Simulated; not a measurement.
# MgSe (P6_3mc): notebook

The runs below take MgSe through band structure, single point, equation of state, with r2SCAN, LDA.

Program: an electronic-structure code. These are calculated values, not measurements. Logs are shortened: lines on timing, memory, paths and dates and some standing lists are left out, and cuts for length are marked.

**1. The structure**

Symmetry: P6_3mc, No. 186, hexagonal system. The conventional cell has a = 4.221 Å, b = 4.221 Å, c = 6.817 Å, α = 90.00°, β = 90.00°, γ = 120.00°. Se (site symmetry 3m) has 4 Mg at 2.57 to 2.58 Å as nearest neighbours. Around Mg (site symmetry 3m) lie 4 Se at 2.57 to 2.58 Å.

The cell comes from a database or a generator and needn't be the stable form of this composition.

**2. Band structure, r2SCAN**

input.yaml

```yaml
crystal:
  lattice:
    - [4.2214672133, 0.0, 0.0]
    - [-2.1107336067, 3.655897848, 0.0]
    - [0.0, 0.0, 6.81671783]
  atoms:
    - { symbol: Se, position: [0.3333333333, 0.6666666667, 0.37668776] }
    - { symbol: Se, position: [0.6666666667, 0.3333333333, 0.87668776] }
    - { symbol: Mg, position: [0.3333333333, 0.6666666667, 0.99831224] }
    - { symbol: Mg, position: [0.6666666667, 0.3333333333, 0.49831224] }
hamiltonian:
  xc: r2scan
  pseudopotentials: { kind: paw }
kpoints:
  mp_grid: { grid: [7, 7, 4] }
  band_path:
    path:
      - [[0.0, 0.0, 0.0], [0.5, 0.0, 0.0], [0.3333333333, 0.3333333333, 0.0], [0.0, 0.0, 0.0], [0.0, 0.0, 0.5], [0.5, 0.0, 0.5], [0.3333333333, 0.3333333333, 0.5], [0.0, 0.0, 0.5]]
      - [[0.5, 0.0, 0.5], [0.5, 0.0, 0.0]]
      - [[0.3333333333, 0.3333333333, 0.0], [0.3333333333, 0.3333333333, 0.5]]
    npoints: 14
scf:
  occupations: { method: fermi_dirac, width: 0.05 }
  n_extra_bands: 10
output:
  forces: true
  stress: true
  eigenvalues: true
  fatbands: true
```

Potentials or basis: built-in PAW.

Started as:

```bash
$ dft run input.yaml --threads 2 --pin off --max-ram 5632MiB --backend cpu --events-out ev --progress --plain --runs-dir out
```

What it wrote:

```text
Warning: RAYON_NUM_THREADS=2 ignored (pool sized by the plan → 2); use --threads N
scf.n_extra_bands = 10 over 26 filled bands (N_el = 52.0): the run solves 36 bands
Engine: dft, x86_64-unknown-linux-gnu
Pseudopotentials: kind: paw
Pseudopotential: Se, paw, valence charge 16, recommended cutoff 500 eV (meta_gga), Se.paw
Pseudopotential: Mg, paw, valence charge 10, recommended cutoff 500 eV (meta_gga), Mg.paw
Functional definition: r2SCAN
  parameter k0 = 0.174
  parameter k1 = 0.065
  parameter a1 = 4.9479
  exchange = r2scan_x(k0 = k0, k1 = k1, a1 = a1)
  correlation = r2scan_c
Crystal: 4 atoms, lattice volume = 105.204 Å³
Basis set: ecut = 500 eV, 2719 PW (Γ), exchange–correlation on 128×128×200 points (64 copies of the dense FFT grid, shifted against one another)
Bands: 36, of which v1, the nominal top of the filled ones, is band 26 counted from 1 (25 counted from 0)
Symmetry: 12 space group operations
Space group: P63mc (ITA 186), of the structure as read, at distance tolerance 4.7e-5 Å
k-points: 24 of 196 (time reversal used)
Non-local potential: Se, projectors of the file, l = 0: 2, l = 1: 2, l = 2: 3, l = 3: 1
Non-local potential: Mg, projectors of the file, l = 0: 3, l = 1: 2, l = 2: 1
PAW form: soft (Blöchl's): semilocal exchange-correlation on the pseudo side does not see the compensation charge
PAW frozen core: Se, regenerated for the run's functional (the file was generated under x = pbe(κ = 0.804, μ = 0.2195149727645171), c = pbe(β = 0.06672455060314922))
PAW frozen core: Mg, regenerated for the run's functional (the file was generated under x = pbe(κ = 0.804, μ = 0.2195149727645171), c = pbe(β = 0.06672455060314922))
PAW one-centre angular grid: Se, 590 points (default); XC on 160 Gauss nodes
PAW one-centre angular grid: Mg, 302 points (default); XC on 224 Gauss nodes
Initial density: superposition of atomic densities (neutral atoms: chi_scale 0, normalization atom), corrected by the library's trained network
Initial wavefunctions: pseudopotential atomic-orbital guess
Functional: x = r2scan, c = r2scan; τ floored in thin density (d = 2e-4 eV/Å³)
SCF iter   1: F=—  HF=-14814.912968 eV  |F-HF|=—  |Δ(HF+E_count)|=         —  Δρ=5.50e-3  dr2=2.02e-2  dr2_τ=1.43e-2  ethr=1.77e-3  ⟨swp⟩=6.6  Hψ=3838  notcnv=0  defer=16
preconditioner: auto → Resta (q_TF=auto, 2.426 Å⁻¹)  ε∞=2.4  [insulator: Δε(μ)=3.345 eV  Ē_g=12.146 eV  σ=0.050 eV  W_gap=1.00  n_scr=22 (ndim 8)  ℏωp=14.5 eV  f_vac=0.117  D(μ)=0.00/eV (n_scr^D=0)  ε∞_Penn≈2.4]
SCF iter   2: F=—  HF=-14814.957220 eV  |F-HF|=—  |Δ(HF+E_count)|=   4.43e-2  Δρ=2.43e-3  dr2=5.44e-3  dr2_τ=1.36e-4  ethr=3.89e-5  ⟨swp⟩=2.0  Hψ=1834  notcnv=0  defer=86
SCF iter   3: F=—  HF=-14814.957391 eV  |F-HF|=—  |Δ(HF+E_count)|=   1.72e-4  Δρ=6.84e-4  dr2=6.14e-4  dr2_τ=1.32e-5  ethr=1.05e-5  ⟨swp⟩=3.0  Hψ=1540  notcnv=0  defer=86
SCF iter   4: F=—  HF=-14814.957446 eV  |F-HF|=—  |Δ(HF+E_count)|=   5.50e-5  Δρ=1.90e-4  dr2=3.59e-5  dr2_τ=1.25e-6  ethr=1.18e-6  ⟨swp⟩=2.0  Hψ=962  notcnv=0  defer=86
SCF iter   5: F=—  HF=-14814.957447 eV  |F-HF|=—  |Δ(HF+E_count)|=   8.33e-7  Δρ=4.72e-5  dr2=2.90e-6  dr2_τ=7.17e-8  ethr=6.91e-8  ⟨swp⟩=2.0  Hψ=1354  notcnv=0  defer=86
SCF iter   6: F=-14814.957448 eV  HF=-14814.957448 eV  |F-HF|=4.85e-8  |Δ(HF+E_count)|=   1.07e-6  Δρ=7.48e-6  dr2=5.52e-8  dr2_τ=1.46e-9  ethr=1.92e-10  ⟨swp⟩=8.2  Hψ=4164  notcnv=0
SCF 1 converged in 6 iterations: F = -14814.957448 eV  dr2 = 5.52e-8
NSCF: frozen V_eff on 129 k-points
SCF converged after 6 iterations
Free energy (F): -14814.957448 eV
Harris-Foulkes:  -14814.957448 eV  (|F-HF|=4.85e-8)
Internal energy: -14814.957448 eV  (E = F + TS)
E sigma→0 (E₀):  -14814.957448 eV
Fermi energy:    5.625655 eV
--- Per-component energies (eV) ---
  E_band       = -1601.896621
  E_kinetic    = 391.302871
  E_local      = -8837.840903  (includes V_loc(G=0)·N_el)
  E_nonlocal   = -1001.212554
  E_hartree    = 3897.290721
  E_xc         = -253.055457
  E_vxc        = -293.050518  (∫ρ·V_xc dr)
  E_paw        = -4441.731964  (= ΣΔE_a)
  E_vpaw       = 328.708719  (= ΣTr[D̂ρ^β])
  E_aug_tail   = -0.000415  (compensation charges beyond the density's cutoff)
  E_vtau       = 15.604269  (kinetic-family band-sum trace: ∫τ·v_τ [+ j·A + Jᵃ·Aᵃ] dr)
  E_ewald      = -4566.127790
  E_core_change = -3.581957  (= ΣΔE_core)
  E_smearing   = -0.000000  (= −TS)
  E_closure    = -0.000000  (closes the sum)
  Σ components = -14814.957448   (vs F -14814.957448, Δ=0.00e0)
--- Forces (eV/Å), atoms counted from 1 ---
  atom   1  Se     0.00000000    -0.00000000     0.00743311
  atom   2  Se    -0.00000000     0.00000000     0.00743311
  atom   3  Mg     0.00000000    -0.00000000    -0.00765369
  atom   4  Mg    -0.00000000     0.00000000    -0.00765369
  max |Σ_I F_I| component: 4.41e-4 eV/Å
--- Stress (GPa, compression-positive) ---
       -0.009984       0.000000      -0.000000
        0.000000      -0.009984      -0.000000
       -0.000000       0.000000       0.008825
  P = ⅓ Tr σ = -0.0037 GPa (-0.037 kbar)
--- Band table (eV; the first three rows and the last of 24) ---
  k-point 0: bands = ["-73.3162", "-73.3161", "-42.3243", "-42.3243", "-42.3242", "-42.3242", "-42.3239", "-42.3235", "-42.3187", "-42.3187", "-42.3186", "-42.3186", "-38.4189", "-38.4169", "-38.4151", "-38.4151", "-38.4147", "-38.4147", "-8.1551", "-7.5493", "0.6597", "3.4103", "3.4103", "3.8507", "3.8507", "3.9136", "7.2709", "8.5355", "11.3536", "11.3536", "11.9359", "12.4134", "12.4134", "13.2917", "13.2917", "13.3509"]
  k-point 1: bands = ["-73.3162", "-73.3161", "-42.3243", "-42.3243", "-42.3242", "-42.3242", "-42.3239", "-42.3236", "-42.3187", "-42.3187", "-42.3186", "-42.3186", "-38.4186", "-38.4172", "-38.4150", "-38.4150", "-38.4148", "-38.4148", "-8.0759", "-7.6492", "1.0078", "3.1682", "3.4708", "3.4708", "3.7819", "3.7819", "8.0022", "8.6716", "11.3352", "11.3352", "11.5665", "12.0414", "12.0414", "12.6072", "13.9106", "13.9106"]
  k-point 2: bands = ["-73.3161", "-73.3161", "-42.3242", "-42.3242", "-42.3242", "-42.3242", "-42.3237", "-42.3237", "-42.3187", "-42.3187", "-42.3187", "-42.3187", "-38.4179", "-38.4179", "-38.4149", "-38.4149", "-38.4149", "-38.4149", "-7.8727", "-7.8727", "1.9435", "1.9435", "3.6221", "3.6221", "3.6221", "3.6221", "8.7743", "8.7743", "11.5358", "11.5358", "11.5358", "11.5358", "11.5484", "11.5484", "15.3874", "15.3874"]
  k-point 23: bands = ["-73.3161", "-73.3161", "-42.3240", "-42.3240", "-42.3239", "-42.3239", "-42.3236", "-42.3236", "-42.3187", "-42.3187", "-42.3186", "-42.3186", "-38.4180", "-38.4180", "-38.4160", "-38.4160", "-38.4156", "-38.4156", "-7.4432", "-7.4432", "1.0580", "1.0580", "2.0932", "2.0932", "3.3265", "3.3265", "9.4630", "9.4630", "10.5868", "10.5868", "12.2077", "12.2077", "12.9981", "12.9981", "15.2864", "15.2864"]
```

bands.tsv:

```text
# k_distance	band_0	band_1	band_2	band_3	band_4	band_5	band_6	band_7	band_8	band_9	band_10	band_11	band_12	band_13	band_14	band_15	band_16	band_17	band_18	band_19	band_20	band_21	band_22	band_23	band_24	band_25	band_26	band_27	band_28	band_29	band_30	band_31	band_32	band_33	band_34	band_35
[... 149 lines left out ...]
6.078019	-78.941773	-78.941773	-47.949686	-47.949686	-47.949529	-47.949529	-47.949271	-47.949271	-47.944319	-47.944319	-47.944312	-47.944312	-44.043619	-44.043619	-44.041681	-44.041681	-44.041328	-44.041328	-13.052230	-13.052230	-4.533705	-4.533705	-3.691378	-3.691378	-2.272145	-2.272145	3.968694	3.968694	4.755051	4.755051	6.864582	6.864582	7.705438	7.705438	8.852397	8.852397
```

Wall time 49 s (2 threads of Intel Xeon at 2.70GHz, shared host); peak memory 0.72 GiB.

What came out:

```
Free energy             : -14814.9574 eV
Pressure                : 0.0 GPa
Largest force           : 0.008 eV/Å
Band gap on the k mesh  : 3.36 eV, direct
Band gap along the path : 3.36 eV, direct
```

Forces on the atoms (eV/Å):
```
Se   0.000  0.000  0.007
Se   0.000  0.000  0.007
Mg   0.000  0.000 -0.008
Mg   0.000  0.000 -0.008
```

Levels at the corners of the path, in eV from the valence-band top:
| point | band 22 | band 23 | band 24 | band 25 | band 26 | band 27 | band 28 | band 29 | band 30 | band 31 |
| --- | --- | --- | --- | --- | --- | --- | --- | --- | --- | --- |
| Γ | -0.50 | -0.50 | -0.06 | -0.06 | 0.00 | 3.36 | 4.62 | 7.44 | 7.44 | 8.02 |
| M | -2.50 | -1.92 | -1.22 | -0.94 | -0.43 | 4.73 | 5.23 | 5.75 | 7.46 | 8.57 |
| K | -2.34 | -2.34 | -1.37 | -1.37 | -1.37 | 4.82 | 7.33 | 7.58 | 7.58 | 8.01 |
| Γ | -0.50 | -0.50 | -0.06 | -0.06 | 0.00 | 3.36 | 4.62 | 7.44 | 7.44 | 8.02 |
| A | -1.97 | -0.29 | -0.29 | -0.29 | -0.29 | 4.86 | 4.86 | 7.62 | 7.62 | 7.62 |
| L | -3.12 | -0.86 | -0.86 | -0.84 | -0.84 | 4.61 | 4.61 | 6.22 | 6.22 | 9.24 |
| H | -2.82 | -1.98 | -1.98 | -0.56 | -0.56 | 5.68 | 5.68 | 6.47 | 6.47 | 8.58 |
| A | -1.97 | -0.29 | -0.29 | -0.29 | -0.29 | 4.86 | 4.86 | 7.62 | 7.62 | 7.62 |
| L | -3.12 | -0.86 | -0.86 | -0.84 | -0.84 | 4.61 | 4.61 | 6.22 | 6.22 | 9.24 |
| M | -2.50 | -1.92 | -1.22 | -0.94 | -0.43 | 4.73 | 5.23 | 5.75 | 7.46 | 8.57 |
| K | -2.34 | -2.34 | -1.37 | -1.37 | -1.37 | 4.82 | 7.33 | 7.58 | 7.58 | 8.01 |
| H | -2.82 | -1.98 | -1.98 | -0.56 | -0.56 | 5.68 | 5.68 | 6.47 | 6.47 | 8.58 |

Caveat: the PAW data sets come from PBE, with cores solved anew for the run's functional, which leaves a small shift of forces and pressure. r2SCAN opens gaps a little over a GGA but as a rule still falls short of measured ones.

**3. Single point, LDA, 24.72 Å³/atom (volume scaled by 0.94)**

input.yaml

```yaml
crystal:
  lattice:
    - [4.1352906405, 0.0, 0.0]
    - [-2.0676453203, 3.5812667468, 0.0]
    - [0.0, 0.0, 6.6775620933]
  atoms:
    - { symbol: Se, position: [0.3333333333, 0.6666666667, 0.37668776] }
    - { symbol: Se, position: [0.6666666667, 0.3333333333, 0.87668776] }
    - { symbol: Mg, position: [0.3333333333, 0.6666666667, 0.99831224] }
    - { symbol: Mg, position: [0.6666666667, 0.3333333333, 0.49831224] }
hamiltonian:
  xc: lda
  pseudopotentials: { kind: paw }
kpoints:
  mp_grid: { grid: [7, 7, 4] }
scf:
  occupations: { method: fermi_dirac, width: 0.05 }
output:
  forces: true
  stress: true
  eigenvalues: true
  write_density: true
  write_potential: true
  elf: true
  volumetric_format: npy
```

Potentials or basis: built-in PAW.

Started as:

```bash
$ dft run input.yaml --threads 2 --pin off --max-ram 5632MiB --backend cpu --events-out ev --progress --plain --runs-dir out
```

What it wrote:

```text
Warning: RAYON_NUM_THREADS=2 ignored (pool sized by the plan → 2); use --threads N
Engine: dft, x86_64-unknown-linux-gnu
Pseudopotentials: kind: paw
Pseudopotential: Se, paw, valence charge 16, recommended cutoff 420 eV (normal), Se.paw
Pseudopotential: Mg, paw, valence charge 10, recommended cutoff 420 eV (normal), Mg.paw
Functional definition: SPW92
  exchange = slater_x
  correlation = pw_c
Crystal: 4 atoms, lattice volume = 98.892 Å³
Basis set: ecut = 420 eV, 1943 PW (Γ)
Bands: 32, of which v1, the nominal top of the filled ones, is band 26 counted from 1 (25 counted from 0)
Symmetry: 12 space group operations
Space group: P63mc (ITA 186), of the structure as read, at distance tolerance 4.6e-5 Å
k-points: 24 of 196 (time reversal used)
Non-local potential: Se, projectors of the file, l = 0: 2, l = 1: 2, l = 2: 3, l = 3: 1
Non-local potential: Mg, projectors of the file, l = 0: 3, l = 1: 2, l = 2: 1
PAW form: soft (Blöchl's): semilocal exchange-correlation on the pseudo side does not see the compensation charge
PAW frozen core: Se, regenerated for the run's functional, and the local potential with it (the file was generated under x = pbe(κ = 0.804, μ = 0.2195149727645171), c = pbe(β = 0.06672455060314922))
PAW frozen core: Mg, regenerated for the run's functional, and the local potential with it (the file was generated under x = pbe(κ = 0.804, μ = 0.2195149727645171), c = pbe(β = 0.06672455060314922))
PAW one-centre angular grid: Se, 590 points (default); XC on 64 Gauss nodes
PAW one-centre angular grid: Mg, 110 points (default); XC on 64 Gauss nodes
Initial density: superposition of atomic densities (neutral atoms: chi_scale 0, normalization atom), corrected by the library's trained network
Initial wavefunctions: pseudopotential atomic-orbital guess
Functional: x = slater, c = lda
SCF iter   1: F=—  HF=-14574.695710 eV  |F-HF|=—  |Δ(HF+E_count)|=         —  Δρ=5.52e-3  dr2=1.16e-2  ethr=1.77e-3  ⟨swp⟩=6.3  Hψ=3399  notcnv=0
preconditioner: auto → Resta (q_TF=auto, 2.451 Å⁻¹)  ε∞=3.2  [insulator: Δε(μ)=2.659 eV  Ē_g=10.170 eV  σ=0.050 eV  W_gap=1.00  n_scr=22 (ndim 8)  ℏωp=14.9 eV  f_vac=0.099  D(μ)=0.00/eV (n_scr^D=0)  ε∞_Penn≈3.2]
SCF iter   2: F=—  HF=-14574.687286 eV  |F-HF|=—  |Δ(HF+E_count)|=   8.42e-3  Δρ=2.51e-3  dr2=3.19e-3  ethr=2.23e-5  ⟨swp⟩=2.0  Hψ=1675  notcnv=0  defer=31
SCF iter   3: F=—  HF=-14574.686447 eV  |F-HF|=—  |Δ(HF+E_count)|=   8.39e-4  Δρ=6.48e-4  dr2=3.41e-4  ethr=6.13e-6  ⟨swp⟩=2.0  Hψ=1159  notcnv=0  defer=31
SCF iter   4: F=—  HF=-14574.686420 eV  |F-HF|=—  |Δ(HF+E_count)|=   2.70e-5  Δρ=5.60e-5  dr2=2.36e-6  ethr=6.56e-7  ⟨swp⟩=2.0  Hψ=855  notcnv=0  defer=31
SCF iter   5: F=—  HF=-14574.686422 eV  |F-HF|=—  |Δ(HF+E_count)|=   1.94e-6  Δρ=2.04e-5  dr2=4.45e-7  ethr=4.54e-9  ⟨swp⟩=2.0  Hψ=1351  notcnv=0  defer=31
SCF iter   6: F=-14574.686422 eV  HF=-14574.686422 eV  |F-HF|=3.40e-8  |Δ(HF+E_count)|=   7.28e-8  Δρ=9.16e-6  dr2=9.04e-8  ethr=1.92e-10  ⟨swp⟩=11.5  Hψ=6331  notcnv=0
SCF 1 converged in 6 iterations: F = -14574.686422 eV  dr2 = 9.04e-8
  Residual-converged pass: ⟨swp⟩=1.0  Hψ=865  notcnv=0  max |occ|·‖R‖ = 7.0e-9 eV (tolerance 1.0e-8 eV)  dr2=9.04e-8  dr2_onsite=1.57e-8  max |Δocc| = 7.8e-23
SCF converged after 6 iterations
Free energy (F): -14574.686422 eV
Harris-Foulkes:  -14574.686422 eV  (|F-HF|=3.40e-8)
Internal energy: -14574.686422 eV  (E = F + TS)
E sigma→0 (E₀):  -14574.686422 eV
Fermi energy:    5.931271 eV
--- Per-component energies (eV) ---
  E_band       = -1529.944551
  E_kinetic    = 395.664460
  E_local      = -8691.798096  (includes V_loc(G=0)·N_el)
  E_nonlocal   = -987.980951
  E_hartree    = 3828.178468
  E_xc         = -267.542476
  E_vxc        = -275.470918  (∫ρ·V_xc dr)
  E_paw        = -4194.659573  (= ΣΔE_a)
  E_vpaw       = 373.277729  (= ΣTr[D̂ρ^β])
  E_aug_tail   = -0.001230  (compensation charges beyond the density's cutoff)
  E_ewald      = -4661.282709
  E_core_change = 4.735683  (= ΣΔE_core)
  E_smearing   = -0.000000  (= −TS)
  E_closure    = -0.000000  (closes the sum)
  Σ components = -14574.686422   (vs F -14574.686422, Δ=0.00e0)
--- Forces (eV/Å), atoms counted from 1 ---
  atom   1  Se     0.00000000     0.00000000     0.01461033
  atom   2  Se    -0.00000000     0.00000000     0.01461033
  atom   3  Mg     0.00000000    -0.00000000    -0.01463371
  atom   4  Mg     0.00000000     0.00000000    -0.01463371
  max |Σ_I F_I| component: 4.68e-5 eV/Å
--- Stress (GPa, compression-positive) ---
        1.260073       0.000000       0.000000
        0.000000       1.260073       0.000000
        0.000000       0.000000       1.197077
  P = ⅓ Tr σ = 1.2391 GPa (12.391 kbar)
--- Band table (eV; the first three rows and the last of 24) ---
  k-point 0: bands = ["-69.0282", "-69.0282", "-41.2341", "-41.2341", "-41.2340", "-41.2340", "-41.2337", "-41.2332", "-41.2285", "-41.2285", "-41.2283", "-41.2283", "-36.4591", "-36.4565", "-36.4558", "-36.4558", "-36.4553", "-36.4553", "-7.3864", "-6.7167", "1.0356", "4.0303", "4.0303", "4.5028", "4.5028", "4.5677", "7.2332", "8.4755", "11.3699", "11.3699", "11.9664", "12.4581"]
  k-point 1: bands = ["-69.0282", "-69.0282", "-41.2341", "-41.2341", "-41.2340", "-41.2340", "-41.2336", "-41.2333", "-41.2284", "-41.2284", "-41.2284", "-41.2284", "-36.4587", "-36.4569", "-36.4557", "-36.4557", "-36.4554", "-36.4554", "-7.3000", "-6.8288", "1.4023", "3.7027", "4.0948", "4.0948", "4.4286", "4.4286", "8.0495", "8.6240", "11.3540", "11.3540", "11.5848", "12.0771"]
  k-point 2: bands = ["-69.0282", "-69.0282", "-41.2341", "-41.2341", "-41.2341", "-41.2341", "-41.2335", "-41.2335", "-41.2284", "-41.2284", "-41.2284", "-41.2284", "-36.4578", "-36.4578", "-36.4556", "-36.4556", "-36.4556", "-36.4556", "-7.0770", "-7.0770", "2.3874", "2.3874", "4.2568", "4.2568", "4.2568", "4.2568", "8.7835", "8.7835", "11.5611", "11.5611", "11.5611", "11.5611"]
  k-point 23: bands = ["-69.0282", "-69.0282", "-41.2338", "-41.2338", "-41.2337", "-41.2337", "-41.2334", "-41.2334", "-41.2284", "-41.2284", "-41.2284", "-41.2284", "-36.4582", "-36.4582", "-36.4567", "-36.4567", "-36.4564", "-36.4564", "-6.5979", "-6.5979", "1.4577", "1.4577", "2.5658", "2.5658", "3.9359", "3.9359", "9.4458", "9.4458", "10.6417", "10.6417", "12.2978", "12.2978"]
```

rho_z.tsv:

```text
# z_ang	rho[e/angstrom^3]
# format = dft-planar-average/11
# lattice	4.135290641	0.000000000	0.000000000
# lattice	-2.067645320	3.581266747	0.000000000
# lattice	0.000000000	0.000000000	6.677562093
# sites	4
# site	34	-0.000000000	2.387511165	2.515355907
# site	34	2.067645320	1.193755582	5.854136954
# site	12	-0.000000000	2.387511165	6.666291971
# site	12	2.067645320	1.193755582	3.327510924
0.000000	1.036415e0
0.148390	8.382082e-1
0.296781	5.040102e-1
0.445171	2.343392e-1
0.593561	1.062702e-1
0.741951	6.809086e-2
[... 37 lines left out ...]
6.380782	8.164997e-1
6.529172	9.861563e-1
```

Wall time 5.5 s (2 threads of Intel Xeon at 2.70GHz, shared host); peak memory 0.38 GiB.

Results:

```
Free energy            : -14574.6864 eV
Pressure               : 1.2 GPa
Largest force          : 0.015 eV/Å
Band gap on the k mesh : 2.67 eV, direct
```

Caveat: odd divisions of the mesh miss points on the zone boundary, where band edges often lie, so the gap on the mesh can be too wide; the PAW data sets come from PBE, with cores solved anew for the run's functional, which leaves a small shift of forces and pressure.

**4. Single point, LDA, 25.25 Å³/atom (volume scaled by 0.96)**

input.yaml, as its differences from that of step 3:

```diff
@@ -2,5 +2,5 @@
   lattice:
-    - [4.1352906405, 0.0, 0.0]
-    - [-2.0676453203, 3.5812667468, 0.0]
-    - [0.0, 0.0, 6.6775620933]
+    - [4.1644133651, 0.0, 0.0]
+    - [-2.0822066826, 3.6064877661, 0.0]
+    - [0.0, 0.0, 6.7245887279]
   atoms:
@@ -21,5 +21 @@
   eigenvalues: true
-  write_density: true
-  write_potential: true
-  elf: true
-  volumetric_format: npy
```

Started as:

```bash
$ dft run input.yaml --threads 2 --pin off --max-ram 5632MiB --backend cpu --events-out ev --progress --plain --runs-dir out
```

Wall time 4.7 s (2 threads of Intel Xeon at 2.70GHz, shared host); peak memory 0.37 GiB.

Results (log left out):

```yaml
Free_energy: -14574.6952 eV
Pressure: 0.1 GPa
Largest_force: 0.012 eV/Å
Band_gap_on_the_k_mesh: 2.57 eV, direct
```

Caveat: odd divisions of the mesh miss points on the zone boundary, where band edges often lie, so the gap on the mesh can be too wide; the PAW data sets come from PBE, with cores solved anew for the run's functional, which leaves a small shift of forces and pressure.

(Part 1 of 2 ends here.)
